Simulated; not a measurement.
A 6-atom cell of LaOF started from a crystallographic database at its r2SCAN geometry, run at 2 levels of theory. Calculated for a static, non-magnetic cell.

The HSE06 input:
```yaml
crystal:
  lattice:
    - [4.0766461873, 0.0, 0.0]
    - [0.0, 4.0766461873, 0.0]
    - [0.0, 0.0, 5.8249855181]
  atoms:
    - { symbol: La, position: [0.0, 0.5, 0.7155933936] }
    - { symbol: La, position: [0.5, 0.0, 0.2844066064] }
    - { symbol: O, position: [0.0, 0.0, 0.5] }
    - { symbol: O, position: [0.5, 0.5, 0.5] }
    - { symbol: F, position: [0.0, 0.0, 0.0] }
    - { symbol: F, position: [0.5, 0.5, 0.0] }
kpoints:
  mp_grid: { grid: [4, 4, 4] }
  band_path:
    path:
      - [0.0, 0.0, 0.0]
      - [0.0, 0.5, 0.0]
      - [0.5, 0.5, 0.0]
      - [0.0, 0.0, 0.5]
      - [0.0, 0.5, 0.5]
      - [0.5, 0.5, 0.5]
      - [0.270833, 0.270833, -0.5]
      - [0.427083, 0.427083, -0.5]
      - [0.35, 0.35, 0.5]
    npoints: 1
hamiltonian:
  xc: hse06
scf:
  occupations: { method: fixed }
  n_extra_bands: 5
output:
  forces: true
  stress: true
  eigenvalues: true
```

Main results, then, where recorded, the levels near the gap in eV from the Fermi energy (columns number the bands from 0), one row a point of the path (Γ, X, M, Z, R, A, A–Z (0.46), A–Z (0.15), A–Z (0.30)):
```
Crystal: 6 atoms, lattice volume = 96.806 Å³
Symmetry: 16 space group operations
Space group: P4/nmm (ITA 129)
```
```
Basis set: ecut = 420 eV, 1891 PW (Γ)
k-points: 18 of 64
SCF 1 stopped early in 2 iterations: F = -15264.390221 eV  dr2 = 4.77e-4
Exchange kernel: α = 0.2500, screened, ω = 0.2079 Å⁻¹, Wigner–Seitz truncation, v(0) = 1039.8294 eV·Å³, q-mesh 4×4×4
SCF 2 stopped early in 8 iterations: F = -15272.916247 eV  dr2 = 7.66e-7
hybrid outer 1: dexx = +3.840e-2 eV, tail = 1.22e-4 eV
SCF 3 converged in 5 iterations: F = -15272.914233 eV  dr2 = 7.72e-9
hybrid outer 2: dexx = +3.143e-6 eV, tail = 4.73e-8 eV, Δε = 5.65e-3 eV, ΔF = 2.54e-3 eV/Å
Free energy (F): -15272.914233 eV
Fermi energy:    7.117770 eV
--- Forces (eV/Å), atoms counted from 1 ---
  atom   1  La      0.00000      0.00000    -0.27216
  atom   2  La      0.00000      0.00000      0.27216
  atom   3  O       0.00000      0.00000      0.00000
  atom   4  O       0.00000      0.00000      0.00000
  atom   5  F       0.00000      0.00000      0.00000
  atom   6  F       0.00000      0.00000      0.00000
--- Stress (GPa, compression-positive) ---
       -0.655765       0.000000       0.000000
        0.000000      -0.655765       0.000000
        0.000000       0.000000      -0.431091
  P = ⅓ Tr σ = -0.5809 GPa (-5.809 kbar)
```
```tsv
band_19	band_20	band_21	band_22	band_23	band_24	band_25	band_26
-1.574	-1.573	-1.331	-0.353	-0.353	6.526	6.770	7.391
-1.454	-1.364	-1.364	-0.480	-0.480	6.784	6.784	7.928
-1.595	-0.563	-0.563	-0.354	-0.354	6.368	6.368	7.858
-1.988	-1.646	-1.646	-0.223	-0.223	6.795	7.492	7.738
-1.405	-1.210	-1.210	-0.631	-0.631	7.429	7.429	7.987
-1.853	-0.575	-0.575	-0.383	-0.383	6.454	6.454	8.129
-1.441	-1.233	-1.150	-1.046	0.005	6.618	7.036	7.903
-1.779	-0.791	-0.634	-0.471	-0.217	6.415	6.528	8.116
-1.563	-1.117	-0.804	-0.741	-0.051	6.406	6.750	8.047
```

With HSE06 the valence top lies at A–Z (0.46 of the way from A) and the conduction bottom at M, 6.36 eV higher; the smallest vertical gap, at A–Z (0.30 of the way from A), is 6.46 eV. The lowest empty level at A–Z (0.30 of the way from A) lies only 38 meV higher, so the place of the conduction bottom isn't settled.

Problem. In the first input these blocks are replaced (the band path and keys that only write files left aside):
```yaml
hamiltonian:
  xc: pbe0
```
What comes out?

Solution.
```
Basis set: ecut = 420 eV, 1891 PW (Γ)
k-points: 18 of 64
SCF 1 stopped early in 2 iterations: F = -15264.390131 eV  dr2 = 4.97e-4
Exchange kernel: α = 0.2500, full range, Wigner–Seitz truncation, v(0) = 11400.6424 eV·Å³, q-mesh 4×4×4
SCF 2 stopped early in 8 iterations: F = -15271.134506 eV  dr2 = 7.38e-6
hybrid outer 1: dexx = +5.313e-2 eV, tail = 1.30e-4 eV
SCF 3 converged in 6 iterations: F = -15271.132919 eV  dr2 = 2.87e-10
hybrid outer 2: dexx = +2.123e-6 eV, tail = 4.11e-8 eV, Δε = 2.93e-3 eV, ΔF = 4.89e-3 eV/Å
Free energy (F): -15271.132920 eV
Fermi energy:    6.729246 eV
--- Forces (eV/Å), atoms counted from 1 ---
  atom   1  La      0.00000      0.00000    -0.24638
  atom   2  La      0.00000      0.00000      0.24638
  atom   3  O       0.00000      0.00000      0.00000
  atom   4  O       0.00000      0.00000      0.00000
  atom   5  F       0.00000      0.00000      0.00000
  atom   6  F       0.00000      0.00000      0.00000
--- Stress (GPa, compression-positive) ---
       -0.621667       0.000000       0.000000
        0.000000      -0.621667       0.000000
        0.000000       0.000000      -0.436764
  P = ⅓ Tr σ = -0.5600 GPa (-5.600 kbar)
```
```tsv
band_19	band_20	band_21	band_22	band_23	band_24	band_25	band_26
-1.582	-1.582	-1.339	-0.355	-0.355	7.254	7.536	8.164
-1.463	-1.375	-1.375	-0.483	-0.483	7.540	7.540	8.711
-1.606	-0.564	-0.564	-0.356	-0.356	7.128	7.128	8.644
-2.004	-1.656	-1.656	-0.225	-0.225	7.556	8.271	8.517
-1.413	-1.218	-1.218	-0.636	-0.636	8.204	8.204	8.765
-1.868	-0.576	-0.576	-0.385	-0.385	7.218	7.218	8.932
-1.450	-1.244	-1.162	-1.052	0.005	7.372	7.803	8.678
-1.794	-0.794	-0.636	-0.474	-0.218	7.175	7.292	8.917
-1.576	-1.122	-0.808	-0.747	-0.052	7.161	7.515	8.837
```
With PBE0 the valence top lies at A–Z (0.46 of the way from A) and the conduction bottom at M, 7.12 eV higher; the smallest vertical gap, at A–Z (0.30 of the way from A), is 7.21 eV. The lowest empty level at A–Z (0.30 of the way from A) lies only 32 meV higher, so the place of the conduction bottom isn't settled. The mean pressure at these positions is -0.6 GPa, compression counted positive. (The program warns that its thresholds are loose for a hybrid's stress.)

Totals of different functionals can't be compared.

Spin-orbit coupling is left out.

The meshes of the hybrids are coarse, so their gaps aren't converged to the digits shown.

Wall-clock times with 6 atoms in the input: PBE band structure, 4.9 s on 2 threads; PBE relaxation, 22 s on 2 threads; r2SCAN relaxation, 30 s on 2 threads; PBE0 single point, 91 s on one NVIDIA H100 GPU, with 2 threads; HSE06 single point, 1.7 min on one NVIDIA H100 GPU, with 2 threads. They ran on 2 threads of AMD EPYC 7R13 (Zen 3), plus one NVIDIA H100 GPU for 2 of the runs. Each time covers all that its run computed. The hosts were shared with other jobs. The program was a development build.
